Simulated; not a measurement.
What DFT gives for CsCdBr3

```
Cd Br Cs
1.0
     6.89513    0.00000    0.00000
    -3.44756    5.97135    0.00000
     0.00000    0.00000    5.92597
Cd Br Cs
2 6 2
Direct
  0.00000 0.00000 0.00000
  0.00000 0.00000 0.50000
  0.19000 0.81000 0.25000
  0.38000 0.19000 0.75000
  0.19000 0.38000 0.25000
  0.81000 0.19000 0.75000
  0.62000 0.81000 0.25000
  0.81000 0.62000 0.75000
  0.66670 0.33330 0.25000
  0.33340 0.66670 0.75000
```

Level: PBE, no spin polarisation; 420 eV; 5×5×5 Γ-centred mesh; cold occupations (width 0.1528 eV); the program, fixed geometry.

Q: What is the band gap?

A: The gap is 1.88 eV, indirect (the least direct gap found is 2.04 eV).

Q: Which atom feels the largest force, and which way?

A: The largest is on Br4 (and as large on other atoms): 1.40 eV/Å, components (-1.21, -0.70, 0.00). It makes 33° with the line to a nearest neighbour, Cd1 at 2.71 Å, pointing towards it.

Q: Is the cell too large or too small?

A: The pressure is 15.5 GPa (compression positive), so with the atoms held at these fractions the cell would first expand; the forces are large, so a full relaxation may end otherwise. The principal stresses 13.8, 16.4, 16.4 GPa differ, so its shape would change too.

Q: Which element gives electrons and which takes them?

A: Bader charges in e: Cs +0.78, Cd +0.89, Br -0.56. In the mean Cd gives up most and Br takes most.

Origin: a database entry at a rescaled volume. Caveats: atoms or cell far from equilibrium; wide smearing.

Cost: the run behind this (10 atoms in its input) took 88 s of wall time on one thread (processor not recorded). The program was a development build.
